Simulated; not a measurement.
Superlattices of relaxed bulk NaF (Fm-3m, 12.97 Å³/atom, gap on the mesh 6.09 eV) and NaH in the same structure; m/n counts planes of the exchanged element, first for NaF. Cell and atoms are relaxed, and the formation energy counts from both relaxed end members.

Level of theory: DFT PBE, scalar-relativistic, plane waves, PAW.

Cutoff 420 eV, Gaussian smearing of 0.02 eV, energies at zero smearing, symmetry of each start kept, no spin polarisation.

```csv
start,atoms,k mesh,formation energy (meV/atom),volume (Å³/atom),gap on the mesh (eV)
1/5 along [001],12,8×8×2,2.2,13.86,3.87
3/1 along [110],8,8×6×4,2.9,13.22,4.10
5/1 along [111],12,9×9×2,1.8,13.14,3.35
1/3 along [001],8,8×8×4,3.2,13.75,3.94
```

An odd mesh misses points on the zone edge, so a gap read on it can be too wide.

Cost: 4 runs of about 3.1 core-minutes in all, on Intel Xeon Platinum 8488C (Sapphire Rapids) (shared hosts).